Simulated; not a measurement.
## TiAl₃: a faulty run and its cure

The input below was meant for crystalline TiAl₃, with r2SCAN, plane waves and PAW.

```yaml
crystal:
  lattice:
    - [2.839677, 0.0, 0.0]
    - [0.0, 4.681264, 0.0]
    - [0.0, 0.0, 4.900742]
  atoms:
    - { symbol: Ti, position: [0.0, 2.3406, 0.8131] }
    - { symbol: Al, position: [1.4198, 2.3406, 3.2701] }
    - { symbol: Al, position: [1.4198, 0.0, 1.6217] }
    - { symbol: Al, position: [0.0, 0.0, 4.0965] }
basis:
  ecutwfc: 500
kpoints:
  mp_grid: { grid: [8, 4, 4] }
hamiltonian:
  xc: r2scan
scf:
  occupations: { method: gaussian, width: 0.1 }
  max_iter: 67
output:
  forces: true
  stress: true
  eigenvalues: true
```

Command:

```bash
dft run input.yaml --threads 1 --pin off --max-ram 2560MiB --backend cpu --events-out ev --progress --plain --runs-dir out
```

From the log (HF is the Harris–Foulkes energy, dr2 the density residual in eV):

```text
Pseudopotential: Al, paw, valence charge 3, recommended cutoff 500 eV (meta_gga)
Crystal: 4 atoms, lattice volume = 65.147 Å³
Basis set: ecut = 500 eV, 1651 PW (Γ), exchange–correlation on 96×144×144 points (64 copies of the dense FFT grid, shifted against one another)
Bands: 15, of which v1, the nominal top of the filled ones, is band 11 counted from 1 (10 counted from 0)
Symmetry: 1 space group operations
Space group: P1 (ITA 1), of the structure as read, at distance tolerance 4.0e-5 Å
k-points: 68 of 128 (time reversal used)
PAW frozen core: Ti, regenerated for the run's functional (the file was generated under x = pbe(κ = 0.804, μ = 0.2195), c = pbe(β = 0.0667))
PAW frozen core: Al, regenerated for the run's functional (the file was generated under x = pbe(κ = 0.804, μ = 0.2195), c = pbe(β = 0.0667))
Initial density: superposition of atomic densities, corrected by the library's trained network
SCF iter   1: HF=-4121.435109 eV  Δρ=9.03e-3  dr2=3.81e-2  dr2_τ=7.08e-2
SCF iter   2: HF=-4121.504639 eV  Δρ=5.00e-3  dr2=1.96e-2  dr2_τ=6.51e-4
SCF iter   3: HF=-4121.505018 eV  Δρ=2.85e-3  dr2=4.55e-3  dr2_τ=1.42e-4
SCF iter   4: HF=-4121.505612 eV  Δρ=5.28e-4  dr2=1.99e-4  dr2_τ=9.14e-6
SCF iter   5: HF=-4121.505737 eV  Δρ=1.57e-4  dr2=1.92e-5  dr2_τ=4.56e-7
SCF iter   6: HF=-4121.505757 eV  Δρ=4.89e-5  dr2=2.00e-6  dr2_τ=3.59e-8
SCF iter   7: HF=-4121.505761 eV  Δρ=1.58e-5  dr2=2.57e-7  dr2_τ=3.95e-9
SCF iter   8: F=-4121.505761 eV  HF=-4121.505761 eV  Δρ=5.20e-6  dr2=3.45e-8  dr2_τ=2.38e-10
SCF 1 converged in 8 iterations: F = -4121.505761 eV  dr2 = 3.45e-8
SCF converged after 8 iterations
Free energy (F): -4121.505761 eV
E sigma→0 (E₀):  -4121.496644 eV
Entropy (-TS):   -0.018233 eV (-4.558 meV/atom)
Fermi energy:    9.176759 eV
--- Forces (eV/Å), atoms counted from 1 ---
  atom   1  Ti    -2.20114361     8.89516748    -2.81817974
  atom   2  Al     2.05166239     6.03066351     1.88652551
  atom   3  Al     1.74675959    -6.11316253    -1.10726110
  atom   4  Al    -1.59726704    -8.81266517     2.03890577
--- Stress (GPa, compression-positive) ---
       18.803095      -0.264153       1.186461
       -0.264151      42.186901      -3.976723
        1.186460      -3.976722      29.328276
  P = ⅓ Tr σ = 30.1061 GPa (301.061 kbar)
```

Problem. What is the cause?
A. Starting moments without spin polarisation
B. A smearing that washes the moments out
C. Plain mixing at a large step in a long cell
D. An SCF threshold too tight for the iterations allowed
E. Cartesian positions typed as fractional ones

Solution. E. The positions, taken modulo the cell, no longer form the crystal. The cure is fractional positions.

Mended input, as a difference (which also takes the mesh and iteration limit of the reference run):

```diff
 crystal:
   atoms:
-    - { symbol: Ti, position: [0.0, 2.3406, 0.8131] }
-    - { symbol: Al, position: [1.4198, 2.3406, 3.2701] }
-    - { symbol: Al, position: [1.4198, 0.0, 1.6217] }
-    - { symbol: Al, position: [0.0, 0.0, 4.0965] }
+    - { symbol: Ti, position: [0.0, 0.5, 0.165916] }
+    - { symbol: Al, position: [0.5, 0.5, 0.667271] }
+    - { symbol: Al, position: [0.5, 0.0, 0.330912] }
+    - { symbol: Al, position: [0.0, 0.0, 0.8359] }
 kpoints:
-  mp_grid: { grid: [8, 4, 4] }
+  mp_grid: { grid: [14, 10, 10] }
 scf:
-  max_iter: 67
```

With the mended input the run converges and gives a pressure of -2.17 GPa, a largest force of 0.040 eV/Å. The faulty run's energy lay 1.29 eV per atom higher.

The mended run took 2 min on 1 thread of Intel(R) Xeon(R) Processor @ 2.50GHz (Skylake/Cascade Lake), with other jobs on the host, peak memory 0.76 GiB.

This form isn't the usual stable structure of the compound.